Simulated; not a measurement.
An 8-atom cell of LiAsSe₂ from a published structure, relaxed with r2SCAN. The symmetry is Cc (No. 9, monoclinic); conventional cell a = 12.490 Å, b = 5.614 Å, c = 5.618 Å, β = 112.7°, 22.71 Å³ an atom. Li is surrounded by 6 Se at 2.78–2.99 Å; As is surrounded by 3 Se at 2.33–2.49 Å; Se is surrounded by 2 As at 2.48–2.49 Å and 2 Li at 2.80–2.99 Å; Se is surrounded by 1 As at 2.33 Å and 4 Li at 2.78–2.85 Å.

```cif
data_structure
_symmetry_space_group_name_H-M 'P 1'
_symmetry_Int_Tables_number 1
_cell_length_a 6.8470
_cell_length_b 6.8470
_cell_length_c 5.6183
_cell_angle_alpha 110.650
_cell_angle_beta 110.650
_cell_angle_gamma 48.408
_cell_volume 181.67
loop_
_atom_site_label
_atom_site_type_symbol
_atom_site_fract_x
_atom_site_fract_y
_atom_site_fract_z
_atom_site_occupancy
Li1 Li 0.26867 0.73375 0.00764 1
Li2 Li 0.73375 0.26867 0.50764 1
As1 As 0.00234 0.56939 0.33597 1
As2 As 0.56939 0.00234 0.83597 1
Se1 Se 0.95746 0.53033 0.73215 1
Se2 Se 0.53033 0.95746 0.23215 1
Se3 Se 0.22431 0.75091 0.48953 1
Se4 Se 0.75091 0.22431 0.98953 1
```

3 runs of the program on this cell differ in the functional (and in the settings that go with it). Levels are in eV from each run's valence top; v1 is the last filled band, c1 the first empty one.

Run A, mean stress 0.0 GPa (compression positive):
```
point     v5     v3     v1    c1    c2    c3
    Γ  -1.92  -1.08  -0.23  2.53  2.94  3.83
    C  -1.60  -1.02  -0.31  1.21  2.84  3.33
   Y₂  -2.14  -1.54  -0.60  2.85  2.98  3.37
```

Run B, mean stress -0.6 GPa (compression positive):
```
point     v5     v3     v1    c1    c2    c3
    Γ  -2.21  -1.25  -0.35  3.67  4.06  5.13
    C  -1.84  -1.16  -0.33  2.20  3.93  4.49
   Y₂  -2.46  -1.75  -0.77  3.99  4.04  4.43
```

Run C, mean stress -0.6 GPa (compression positive):
```
point     v5     v3     v1    c1    c2    c3
    Γ  -2.13  -1.20  -0.30  3.01  3.40  4.45
    C  -1.77  -1.11  -0.32  1.60  3.28  3.83
   Y₂  -2.38  -1.68  -0.71  3.33  3.39  3.78
```

Q: Match the runs to r2SCAN, HSE06, PBE0.

A: A is r2SCAN, B is PBE0, C is HSE06. In order of the gap: r2SCAN 0.91, HSE06 1.27, PBE0 1.88 eV. The stress vanishes for r2SCAN, which relaxed the cell.

Spin-unpolarised calculation; the starting structure is a published one, and the numbers are computed.

Spin-orbit coupling is left out.

The program warns that its thresholds are loose for a hybrid's stress.

The meshes of the hybrids are coarse, so their gaps aren't converged to the digits shown.

Wall time of the runs with 8 atoms in the input, where recorded: PBE band structure, 42 s; r2SCAN single point, 58 s; PBE relaxation, 3.1 min; r2SCAN relaxation, 4.9 min. They ran on 2 threads (processor not recorded). Launch command: `dft run input.yaml --threads 2 --pin off --max-ram 18432MiB --backend cpu --events-out ev --progress --plain --runs-dir out`. This isn't a like-for-like benchmark. The program was a development build.
